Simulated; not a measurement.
**Relaxing Sr₄P₂O**

Theory: DFT PBEsol, scalar-relativistic, plane waves, PAW. Cutoff 420 eV, Γ-centred k mesh, Gaussian smearing, no spin polarisation in the final step.

The start is a database structure of Sr₄P₂O, space group I4/mmm (No. 139).

```yaml
crystal:
  lattice:
    - [-2.40713, 2.40713, 7.99769]
    - [2.40713, -2.40713, 7.99769]
    - [2.40713, 2.40713, -7.99769]
  atoms:
    - { symbol: Sr, position: [0.67506, 0.67506, 0.00000] }
    - { symbol: Sr, position: [0.32494, 0.32494, 0.00000] }
    - { symbol: Sr, position: [0.50000, 0.00000, 0.50000] }
    - { symbol: Sr, position: [0.00000, 0.50000, 0.50000] }
    - { symbol: P, position: [0.86494, 0.86494, 0.00000] }
    - { symbol: P, position: [0.13506, 0.13506, 0.00000] }
    - { symbol: O, position: [0.50000, 0.50000, 0.00000] }
```

Steps on the 8×8×8 mesh (7 atoms). 4 of 5 steps are shown, and the free energy counts from the last. Trial steps that were taken back and renewals of the plane-wave basis can be among the rows.

```
step  ΔF (meV/atom) V (Å³/atom) P (GPa) largest force component (eV/Å)
   1            4.9        26.48    -1.73                           0.035
   2            0.7        25.19     0.96                           0.041
   3           -0.3        25.63    -0.05                           0.007
   5            0.0        25.61    -0.03                           0.004
```

A final relaxation ran on a 8×8×8 mesh. The relaxed crystal, I4/mmm (No. 139):

```
Sr P O
1.0
    -2.38026    2.38026    7.91116
     2.38026   -2.38026    7.91116
     2.38026    2.38026   -7.91116
Sr P O
4 2 1
Direct
  0.67513 0.67513 0.00000
  0.32487 0.32487 0.00000
  0.50000 0.00000 0.50000
  0.00000 0.50000 0.50000
  0.86509 0.86509 0.00000
  0.13491 0.13491 0.00000
  0.50000 0.50000 0.00000
```

```
Volume per atom          : 25.61 Å³
Density                  : 3.97 g/cm³
Energy over the elements : -1.594 eV/atom
Gap on the 8×8×8 mesh    : 1.10 eV
```

Energies over the elements count from the elements' standard structures at the same level (O₂ as a molecule), with no empirical corrections.

The final run used a 8×8×8 mesh on its 7-atom cell and 0.02 eV smearing.

Symmetry constrained the relaxation, so the result can be a saddle point.

Cost: 2 runs of about 2 core-minutes in all, on Arm Neoverse V1 (shared hosts).